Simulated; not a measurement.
# Cu3N (Pm-3m): phonon calculation by linear response

What are the phonon frequencies of Cu3N (Pm-3m)? Aim: a phonon calculation by linear response, for Cu3N (Pm-3m), run from a script.

The COD entry's cell or inner coordinates are ideal or old and differ from later refinements, so a difference from it is no clean test against experiment.

Computed with an electronic-structure code through its Python package. Level of theory: DFT PBEsol, plane waves, PAW.

## (1) The system

The structure is cubic, space group Pm-3m (No. 221). Conventional cell: a = 3.807 Å, b = 3.807 Å, c = 3.807 Å, α = 90.00°, β = 90.00°, γ = 90.00°. Cu (site symmetry 4/mmm) is surrounded by 2 N at 1.90 Å. N (site symmetry m-3m) has 6 Cu at 1.90 Å as nearest neighbours.

The script holds or builds the structure itself.

## (2) The script

Contents of cu3n_dfpt.py:

```python
'''Zone-centre and zone-boundary phonons of Cu3N by linear response.'''

from pathlib import Path
import warnings

import dft as az
from ase import Atoms
import numpy as np

warnings.simplefilter('ignore', az.DeckWarning)

atoms = Atoms(
    ['Cu', 'Cu', 'Cu', 'N'],
    scaled_positions=[
        (0.5, 0.0, 0.0),
        (0.0, 0.5, 0.0),
        (0.0, 0.0, 0.5),
        (0.0, 0.0, 0.0),
    ],
    cell=[
        (3.807, 0.0, 0.0),
        (0.0, 3.807, 0.0),
        (0.0, 0.0, 3.807),
    ],
    pbc=True,
)
system = az.Crystal.from_ase(atoms)

calculation = (
    system.calculation()
    .occupations('Fixed')
    .functional(az.Functional.PBESOL)
    .kpoints(6, 6, 6)  # the mesh must be finer for metals
    .phonons('dfpt', points=[(0, 0, 0), (0.5, 0.5, 0)])
)
res = calculation.run(threads=1, pin='off', runs_dir='runs')
ph = res.phonons

for q in ph.qpoints:
    thz = np.asarray(q.omega_inv_cm) / 33.35641
    print('q = ({:.2f}, {:.2f}, {:.2f})'.format(*q.q_frac), np.round(thz, 2) + 0.0, 'THz')
```

## (3) What the engine is handed

The engine receives this input:

```yaml
crystal:
  lattice:
    - [3.807, 0.0, 0.0]
    - [0.0, 3.807, 0.0]
    - [0.0, 0.0, 3.807]
  atoms:
    - { symbol: Cu, position: [0.5, 0.0, 0.0] }
    - { symbol: Cu, position: [0.0, 0.5, 0.0] }
    - { symbol: Cu, position: [0.0, 0.0, 0.5] }
    - { symbol: "N", position: [0.0, 0.0, 0.0] }
kpoints:
  mp_grid:
    grid: [6, 6, 6]
hamiltonian:
  xc: pbesol
scf:
  occupations:
    method: fixed
phonons:
  method: dfpt
  qpoints:
    - [0.0, 0.0, 0.0]
    - [0.5, 0.5, 0.0]
```

## (4) Launch

On the command line:

```bash
$ python cu3n_dfpt.py
```

The log of the run:

```text
q = (0.00, 0.00, 0.00) [ 0.    0.    0.    2.7   2.7   2.7   4.39  4.39  4.39 18.93 18.93 18.93] THz
q = (0.50, 0.50, 0.00) [ 2.27  2.63  2.63  3.    3.39  3.39  4.09  7.82  9.42 17.49 17.49 18.15] THz
```

Run time: 2.6 min. Hardware: 1 thread of Arm Neoverse V1, shared host; peak memory 0.73 GiB.

Lines on the test bed's own set-up are left out of the output.

## (5) The run's own record

The report of the run holds:

| item | value |
| --- | --- |
| SCF cycles in all | 11 |
| k-points solved | 20 |
| plane waves | 1045 |
| bands | 38 |
| valence electrons | 62 |
| free energy (eV) | -20143.63809 |
| Fermi level (eV) | 11.115 |
| lowest empty less highest filled level on the mesh, by band count (eV) | 0.117 |

## (6) The modes

Frequencies in cm⁻¹ (negative: imaginary):

| q | frequencies |
| --- | --- |
| 0.000 0.000 0.000 | 0 0 0 90 90 90 146 146 146 631 631 631 |
| 0.500 0.500 0.000 | 76 88 88 100 113 113 137 261 314 583 583 605 |

## (7) What came out

```
                       quantity                                value
                    free energy  -20143.6381 eV (-5035.9095 eV/atom)
                gap on the mesh                              0.12 eV
              highest frequency                             631 cm⁻¹
imaginary modes at these points                                 none
```

The long-range field of a polar crystal is left out, so longitudinal optical modes near Γ lie too low. No mode at these points is imaginary. The highest lies at 631 cm⁻¹ (18.9 THz). On the mesh the gap is 0.12 eV; the true edges may lie between its points. Semilocal functionals usually give gaps below the measured ones. Spin is left out of this run. The cell isn't relaxed first, so the values belong to this volume. Of the deposited cell: the entry's cell lengths or inner coordinates differ somewhat from later room-temperature determinations. No non-analytic term is added, so at the zone centre the longitudinal optical modes of a polar crystal aren't split off. The structure is taken as given; imaginary modes can come from an unrelaxed or unstable start.
